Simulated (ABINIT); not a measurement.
Write the native input for ABINIT 10.8.3 (patched build) that does the following.

```yaml
Task: equation of state
Functional: LDA
Potentials_or_basis: JTH PAW LDA v2.0
Cutoff: 599 eV
k_mesh: 7 × 7 × 7
Occupations: fermi-dirac, width 0.05 eV
Spin: no spin polarisation
Fine-grid_cutoff: 1197.3 eV
```

In2Pt (Damiaoite):

```
Pt In
1.0
     0.00000    3.18200    3.18200
     3.18200    0.00000    3.18200
     3.18200    3.18200    0.00000
Pt In
1 2
Direct
  0.00000 0.00000 0.00000
  0.75000 0.75000 0.75000
  0.25000 0.25000 0.25000
```

The input as run:

run.abi

```
ndtset 7
getwfk -1
scalecart1 3*0.9795861087
scalecart2 3*0.9864848297
scalecart3 3*0.9932883884
scalecart4 3*1.0000000000
scalecart5 3*1.0066227096
scalecart6 3*1.0131594038
scalecart7 3*1.0196128224

pp_dirpath "./"
pseudos "Pt.LDA_PW-JTH.xml, In.LDA_PW-JTH.xml"

acell 3*1.0 Angstrom
rprim
     0.0000000000     3.1820000000     3.1820000000
     3.1820000000     0.0000000000     3.1820000000
     3.1820000000     3.1820000000     0.0000000000
ntypat 2
znucl 78 49
natom 3
typat 1 2 2
xred
     0.0000000000     0.0000000000     0.0000000000
     0.7500000000     0.7500000000     0.7500000000
     0.2500000000     0.2500000000     0.2500000000

ecut 22.0
pawecutdg 44.0

kptopt 1
ngkpt 7 7 7
nshiftk 1
shiftk 0.0 0.0 0.0

ixc 7

nband 22
occopt 3
tsmear 0.05 eV

nstep 100
tolvrs 1.0e-9

iomode 3
prtwf 1
prtden 0
prteig 0
prtebands 0
```

Potentials or basis: JTH PAW LDA v2.0.

Launch:

```sh
$ abinit run.abi > log 2>&1
```

It gave:

The equilibrium volume is 20.96 Å³/atom. The bulk modulus is 119 GPa and the pressure derivative of the bulk modulus is 5.3.

Caveat: pressures at fixed basis lie under the slope of the energies.

Run time: 4.8 min on 1 thread of Arm Neoverse V1 (shared host), peak memory 0.17 GiB.
